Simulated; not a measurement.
Magnetic orders of CrPbO3

Level of theory: DFT PBE, scalar-relativistic, plane waves, PAW.

```yaml
crystal:
  lattice:
    - [3.91706, 0.00000, 0.00000]
    - [0.00000, 3.91706, 0.00000]
    - [0.00000, 0.00000, 3.91706]
  atoms:
    - { symbol: Cr, position: [0.00000, 0.00000, 0.00000] }
    - { symbol: Pb, position: [0.50000, 0.50000, 0.50000] }
    - { symbol: O, position: [0.00000, 0.00000, 0.50000] }
    - { symbol: O, position: [0.00000, 0.50000, 0.00000] }
    - { symbol: O, position: [0.50000, 0.00000, 0.00000] }
```

```json
{"plane-wave cutoff": "420 eV", "Γ-centred k-mesh": "10×10×10", "occupation rule": "Gaussian smearing, 0.1 eV", "list of starting moments (μB, in atom order)": "3 0 0 0 0", "check for lower electronic states after the SCF": "off"}
```

Each order was relaxed in cell and atoms. A propagation vector, in units of the reciprocal vectors, doubles the cell, which takes an equally dense mesh. No Hubbard U is used, and semilocal functionals often make open-shell oxides metallic. Site moments are spin moments in atom-centred spheres that scale with the neighbour distance. The states are those that the runs reached from these starts; a lower one can exist.

Task: Starts tried: no spin; ferromagnetic; antiferromagnetic, doubled cell, propagation vector (0, 1/2, 1/2). Which state comes out lowest, and what are the moments?

Result: The lowest state is antiferromagnetic, reached from the start “antiferromagnetic, doubled cell, propagation vector (0, 1/2, 1/2)”, with site moments (μB) Cr +1.53, O -0.08, Cr -1.53, O +0.08.

```tsv
start	ends	energy above lowest (meV/atom)	site moments (μB)	gap on mesh (eV)	volume (Å³/atom)
no spin	non-magnetic	76.3	none over 0.05	metal	11.44
ferromagnetic	ferromagnetic	10.6	Cr +1.71	metal	11.68
antiferromagnetic, doubled cell, propagation vector (0, 1/2, 1/2)	antiferromagnetic	0.00	Cr +1.53, O -0.08, Cr -1.53, O +0.08	metal	11.61
```

Symmetry holds off the tilts and polar distortions that many cubic perovskites undergo.

Cost: 3 runs of about 6.1 core-minutes in all, on Arm Neoverse V2 (shared hosts).